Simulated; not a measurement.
# AlCo (Pm-3m): a series of runs, part 2 of 2

The steps go on from the part before.

**5. Single point, PBEsol, collinear spin, ferromagnetic start**

Input file input.yaml:

```yaml
crystal:
  lattice:
    - [2.81940321, 0.0, 0.0]
    - [0.0, 2.81940321, 0.0]
    - [0.0, 0.0, 2.81940321]
  atoms:
    - { symbol: Co, position: [0.5, 0.5, 0.5], spin: 4.0 }
    - { symbol: Al, position: [0.0, 0.0, 0.0] }
hamiltonian:
  xc: pbesol
  pseudopotentials: { kind: paw }
magnetization:
  spin_polarized: true
  initial_magnetization: 4.0
  spin_locking: { lock_magnetization: hard }
kpoints:
  mp_grid: { grid: [8, 8, 8] }
scf:
  occupations: { method: fermi_dirac, width: 0.05 }
  lower_state_search: "off"
output:
  forces: true
  stress: true
  eigenvalues: true
```

Potentials or basis: built-in PAW.

Launch:

```bash
$ dft run input.yaml --threads 2 --pin off --max-ram 5632MiB --backend cpu --events-out ev --progress --plain --runs-dir out
```

Output:

```text
Warning: output.stress: scf.convergence.dr2_threshold = 1e-7 eV (the SCF's general default) is looser than the 2e-10 eV advised for a printed stress (1e-10 eV for each atom of the cell: 2). What an SCF threshold leaves in a stress goes as its square root, and in the free energy as the threshold itself, and one threshold admits the most on a small cell: of the crystals measured, under no hybrid functional and no lock of the moments, on runs that ended without the residual-converged pass, on stresses that held no estimate of that error, the worst erred by over 100 MPa in a component at 1e-7 eV an atom and by under 5 at 1e-10. Set scf.convergence.dr2_threshold to 2e-10 eV or tighter. The threshold is an SCF's pass mark: one that does not reach it within its budget of iterations ends unconverged, or closes short of it on a stop that the run arms, and scf.convergence.dr2_threshold's page says what that costs each kind of run
Warning: RAYON_NUM_THREADS=2 ignored (pool sized by the plan → 2); use --threads N
Engine: dft, x86_64-unknown-linux-gnu
Pseudopotentials: kind: paw
Pseudopotential: Co, paw, valence charge 17, recommended cutoff 420 eV (normal), Co.paw
Pseudopotential: Al, paw, valence charge 3, recommended cutoff 420 eV (normal), Al.paw
Functional definition: PBEsol
  exchange = pbesol_x
  correlation = pbesol_c
Crystal: 2 atoms, lattice volume = 22.412 Å³
Basis set: ecut = 420 eV, 461 PW (Γ), exchange–correlation on 40×40×40 points (8 copies of the dense FFT grid, shifted against one another)
Bands: 16, of which v1, the nominal top of the filled ones, is band 10 counted from 1 (9 counted from 0)
Symmetry: 48 space group operations
Space group: Pm-3m (ITA 221), of the structure as read, at distance tolerance 2.8e-5 Å
Magnetic group: BNS 221.92 (UNI 1594), of the structure as read, at distance tolerance 2.8e-5 Å
k-points: 35 of 512
Non-local potential: Co, projectors of the file, l = 0: 3, l = 1: 2, l = 2: 3, l = 3: 1
Non-local potential: Al, projectors of the file, l = 0: 2, l = 1: 2, l = 2: 1
PAW form: soft (Blöchl's): semilocal exchange-correlation on the pseudo side does not see the compensation charge
PAW frozen core: Co, regenerated for the run's functional, and the local potential with it (the file was generated under x = pbe(κ = 0.804, μ = 0.2195149727645171), c = pbe(β = 0.06672455060314922))
PAW frozen core: Al, regenerated for the run's functional, and the local potential with it (the file was generated under x = pbe(κ = 0.804, μ = 0.2195149727645171), c = pbe(β = 0.06672455060314922))
PAW one-centre angular grid: Co, 590 points (default); XC on 64 Gauss nodes
PAW one-centre angular grid: Al, 110 points (default); XC on 64 Gauss nodes
Initial density: superposition of atomic densities (chi_scale 0.1, normalization cell)
Starting moments: Σ|m| = 4 μB on 1 of 2 sites
Initial wavefunctions: pseudopotential atomic-orbital guess
Functional: x = pbesol(κ = 0.804, μ = 0.12345679012345678), c = pbesol(β = 0.046)
SCF iter   1: F=—  HF=-5613.026915 eV  |F-HF|=—  |Δ(HF+E_count)|=         —  Δρ=1.16e-1 (↑1.16e-1 ↓3.41e-2)  dr2=2.66e0  dr2_m=6.41e-1  M=4.000 μB ∫|m|=4.000 μB  β_m=0.30  ethr=3.10e-3  ⟨swp⟩=5.3  Hψ=11175  notcnv=0  defer=24
automatic band count: the SCF goes on with 20 bands, as 16 were too few: the levels above may hold too much charge
preconditioner: auto → none  [metal: Δε(μ)=0.025 eV  Ē_g=14.270 eV  σ=0.050 eV  W_gap=0.12  n_scr=6 (ndim 8)  ℏωp=27.2 eV  f_vac=0.000  D(μ)=2.41/eV (n_scr^D=26)  sad-step TF]
SCF iter   2: F=—  HF=-5612.756297 eV  |F-HF|=—  |Δ(HF+E_count)|=   2.71e-1  Δρ=6.23e-2 (↑6.23e-2 ↓4.47e-2)  dr2=1.98e-1  dr2_m=5.53e-1  M=4.000 μB ∫|m|=4.000 μB  β_m=0.43  ethr=3.10e-3  ⟨swp⟩=2.5  Hψ=2903  notcnv=0  defer=207
SCF iter   3: F=—  HF=-5612.846711 eV  |F-HF|=—  |Δ(HF+E_count)|=   9.04e-2  Δρ=4.42e-2 (↑4.42e-2 ↓1.62e-2)  dr2=1.86e-1  dr2_m=1.75e-1  M=4.000 μB ∫|m|=4.000 μB  β_m=0.55  ethr=9.90e-4  ⟨swp⟩=2.5  Hψ=2220  notcnv=0  defer=217
SCF iter   4: F=—  HF=-5612.894876 eV  |F-HF|=—  |Δ(HF+E_count)|=   4.82e-2  Δρ=2.20e-2 (↑3.27e-3 ↓2.20e-2)  dr2=8.73e-2  dr2_m=1.89e-2  M=4.000 μB ∫|m|=4.000 μB  β_m=0.78  ethr=9.30e-4  ⟨swp⟩=2.5  Hψ=2080  notcnv=0  defer=217
SCF iter   5: F=—  HF=-5612.894321 eV  |F-HF|=—  |Δ(HF+E_count)|=   5.55e-4  Δρ=9.69e-3 (↑2.14e-3 ↓9.69e-3)  dr2=2.31e-2  dr2_m=2.95e-3  M=4.000 μB ∫|m|=4.000 μB  β_m=0.65  ethr=4.36e-4  ⟨swp⟩=2.2  Hψ=2409  notcnv=0  defer=215
SCF iter   6: F=—  HF=-5612.891961 eV  |F-HF|=—  |Δ(HF+E_count)|=   2.36e-3  Δρ=4.06e-3 (↑8.96e-4 ↓4.06e-3)  dr2=3.77e-3  dr2_m=5.19e-4  M=4.000 μB ∫|m|=4.000 μB  β_m=0.80  ethr=1.15e-4  ⟨swp⟩=2.0  Hψ=1677  notcnv=0  defer=215
SCF iter   7: F=—  HF=-5612.891502 eV  |F-HF|=—  |Δ(HF+E_count)|=   4.59e-4  Δρ=6.41e-4 (↑9.35e-5 ↓6.41e-4)  dr2=9.31e-5  dr2_m=1.59e-5  M=4.000 μB ∫|m|=4.000 μB  β_m=0.80  ethr=1.88e-5  ⟨swp⟩=1.2  Hψ=1260  notcnv=0  defer=215
SCF iter   8: F=—  HF=-5612.891483 eV  |F-HF|=—  |Δ(HF+E_count)|=   1.86e-5  Δρ=3.36e-5 (↑3.36e-5 ↓2.30e-5)  dr2=9.57e-8  dr2_m=9.13e-8  M=4.000 μB ∫|m|=4.000 μB  β_m=0.90  ethr=5.00e-10  ⟨swp⟩=8.5  Hψ=7707  notcnv=0
SCF iter   9: F=—  HF=-5612.891483 eV  |F-HF|=—  |Δ(HF+E_count)|=   3.38e-8  Δρ=2.41e-5 (↑1.05e-5 ↓2.41e-5)  dr2=1.33e-7  dr2_m=1.11e-8  M=4.000 μB ∫|m|=4.000 μB  β_m=0.81  ethr=4.79e-10  ⟨swp⟩=2.2  Hψ=1738  notcnv=0
SCF iter  10: F=-5612.891483 eV  HF=-5612.891483 eV  |F-HF|=1.74e-10  |Δ(HF+E_count)|=   1.93e-8  Δρ=1.54e-6 (↑1.04e-6 ↓1.54e-6)  dr2=3.61e-10  dr2_m=7.11e-11  M=4.000 μB ∫|m|=4.000 μB  ethr=4.79e-10  ⟨swp⟩=2.2  Hψ=3731  notcnv=0
SCF 1 converged in 10 iterations: F = -5612.891483 eV  dr2 = 3.61e-10
SCF converged after 10 iterations
Stability checked in part: among states of this total moment the steps that led to this state did not find it unstable. No probe was made; neither looks for a lower state of another moment (fixed_total_moment; see scf.lower_state_search)
Magnetization: 4.0000 μB (12.0000 up, 8.0000 down)
Absolute magnetization: 4.0000 μB (∫|ρ↑−ρ↓|, with the PAW one-centre terms)
Spin contamination: 0.0056 ħ² per cell (⟨S²⟩ above its minimum at these occupations)
Per-site moments (μB) at R_I (Å): [(2.8523277660532966, 1.0071908563906993), (0.38998350237499546, 1.0071908563906993)]
Free energy (F): -5612.891483 eV
Harris-Foulkes:  -5612.891483 eV  (|F-HF|=1.74e-10)
Internal energy: -5612.869224 eV  (E = F + TS)
E sigma→0 (E₀):  -5612.880354 eV
Entropy (-TS):   -0.022259 eV (-11.129 meV/atom)
Fermi energy:    16.323082 (↑ 19.443434, ↓ 13.202729) eV
--- Per-component energies (eV) ---
  E_band       = -297.641586
  E_kinetic    = 482.866564
  E_local      = -3593.827488  (includes V_loc(G=0)·N_el)
  E_nonlocal   = 466.720937
  E_hartree    = 1535.482102
  E_xc         = -200.424219
  E_vxc        = -237.843478  (∫ρ·V_xc dr)
  E_paw        = -1935.846495  (= ΣΔE_a)
  E_vpaw       = -486.523704  (= ΣTr[D̂ρ^β])
  E_aug_tail   = 0.000079  (compensation charges beyond the density's cutoff)
  E_ewald      = -2368.048262
  E_core_change = 0.207558  (= ΣΔE_core)
  E_smearing   = -0.022259  (= −TS)
  E_closure    = 0.000000  (closes the sum)
  Σ components = -5612.891483   (vs F -5612.891483, Δ=0.00e0)
--- Forces (eV/Å), atoms counted from 1 ---
  atom   1  Co     0.00000000     0.00000000     0.00000000
  atom   2  Al    -0.00000000    -0.00000000    -0.00000000
  max |Σ_I F_I| component: 6.26e-29 eV/Å
--- Stress (GPa, compression-positive) ---
       62.883982       0.000000       0.000000
        0.000000      62.883982       0.000000
       -0.000000      -0.000000      62.883982
  P = ⅓ Tr σ = 62.8840 GPa (628.840 kbar)
--- Band table (eV; the first three rows and the last of 70) ---
  k-point 0 ↑: bands = ["-83.0313", "-46.3791", "-46.3791", "-46.3791", "3.0774", "9.4101", "9.4101", "10.9464", "10.9464", "10.9464", "20.4807", "20.4807", "20.4807", "22.8837", "22.8837", "30.0036", "36.1418", "36.1418", "36.1418", "38.3243"]
  k-point 1 ↑: bands = ["-83.0308", "-46.3854", "-46.3786", "-46.3786", "3.3805", "9.4520", "9.4668", "10.8394", "10.8394", "10.9589", "18.0515", "20.8530", "20.8530", "22.9127", "24.9824", "30.9941", "33.7772", "33.7772", "35.5292", "36.1589"]
  k-point 2 ↑: bands = ["-83.0297", "-46.4005", "-46.3775", "-46.3775", "4.2688", "9.4474", "9.6071", "10.5967", "10.5967", "10.9891", "15.0760", "21.8929", "21.8929", "22.9931", "26.9834", "30.7579", "30.7579", "32.7608", "33.9501", "35.2980"]
  k-point 34 ↓: bands = ["-79.9095", "-43.3652", "-43.3652", "-43.3652", "11.0694", "11.0694", "11.0694", "14.4458", "14.4458", "17.7550", "17.7550", "17.7550", "20.4755", "20.9428", "20.9428", "20.9428", "24.6266", "44.0685", "44.0685", "47.6408"]
```

It took 1.3 s on 2 threads of AMD EPYC 7R13 (Zen 3), shared host; peak memory 0.33 GiB.

Results:

```
Free energy     : -5612.8915 eV
Pressure        : 62.9 GPa
Net moment      : 4.00 μB per cell
Absolute moment : 4.00 μB per cell
Site moments    : Co +2.85; Al +0.39 μB
```

Caveat: the pressure on the cell as given is tens of GPa; the total moment is fixed, so each spin has its own Fermi level; the PAW data sets come from PBE, with cores solved anew for the run's functional, which leaves a small shift of forces and pressure; the thresholds are loose for stress.

**6. Summary**

```csv
fixed moment (μB),pressure (GPa),moment (μB)
2.0,19.4,2.00
2.5,29.3,2.50
3.0,39.9,3.00
4.0,62.9,4.00
```

Alike in all rows: task single point; level PBEsol; potentials or basis built-in PAW; spin collinear, ferromagnetic start; cell as given; k mesh 8 × 8 × 8; cutoff (eV) 420; smearing fermi-dirac 0.05 eV.

Caveats: the total moment is fixed, so each spin has its own Fermi level; the PAW data sets come from PBE, with cores solved anew for the run's functional, which leaves a small shift of forces and pressure; the thresholds are loose for stress; the pressure on the cell as given is tens of GPa (some runs).

Absolute energies hang on the potentials; compare differences alone.
